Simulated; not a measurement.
HgS (Metacinnabar): convergence with cutoff

Crystal: HgS (Metacinnabar).

```
CELL_PARAMETERS angstrom
0.00000 2.92585 2.92585
2.92585 0.00000 2.92585
2.92585 2.92585 0.00000
ATOMIC_POSITIONS crystal
Hg 0.99970 0.00440 0.99558
S 0.75214 0.74950 0.74798
```

The cell isn't the ideal one: atoms moved at random, drawn with an rms of 0.02 Å.

* Program: an electronic-structure code
* Task: convergence study
* Functional: PBEsol
* Potentials or basis: all-electron LAPW, scalar-relativistic
* Cutoff: 80 eV
* Density cutoff: 320 eV
* Basis error allowed: 0.001 eV/atom
* k mesh: 5 × 5 × 5
* Occupations: fermi-dirac, width 0.05 eV
* Spin: no spin polarisation

These are the settings of the first run; the series varies cutoff, with any setting tied to it.

Hardware: 1 thread of Intel(R) Xeon(R) Processor @ 2.50GHz (Skylake/Cascade Lake), with other jobs on the host.

| cutoff | energy less the tightest run, at zero smearing (meV/atom) | pressure (GPa) | largest force (eV/Å) | SCF cycles | CPU time (s) | peak memory (GiB) |
| --- | --- | --- | --- | --- | --- | --- |
| 80 eV | 650.51 | 4.11 | 0.054 | 7 | 30 | 0.32 |
| 110 eV | 134.46 | 1.50 | 0.057 | 7 | 34 | 0.33 |
| 140 eV | 32.61 | 1.03 | 0.058 | 7 | 40 | 0.34 |
| 180 eV | 5.59 | 0.93 | 0.058 | 7 | 45 | 0.36 |
| 230 eV | 0.78 | 0.91 | 0.058 | 7 | 57 | 0.38 |
| 290 eV | 0.08 | 0.90 | 0.058 | 7 | 69 | 0.41 |
| 360 eV | 0.01 | 0.90 | 0.058 | 7 | 93 | 0.48 |
| 450 eV | 0.00 | 0.90 | 0.058 | 7 | 130 | 0.58 |
| 560 eV | 0.00 | 0.90 | 0.058 | 7 | 200 | 0.76 |

Against the tightest run, the energy stays within 1 meV/atom from 230 eV on; the pressure stays within 0.1 GPa from 180 eV on; the largest force stays within 0.005 eV/Å from 80 eV on. The tightest run that finished is the yardstick and may itself not be fully converged.

Caveat, for the tightest run too: the k mesh is coarse (spacing up to 0.37 Å⁻¹), so the values aren't converged; the k mesh is thin for a metal, which can move the energy by tens of meV per atom. Spin-orbit coupling is left out, which matters for the levels of Hg.
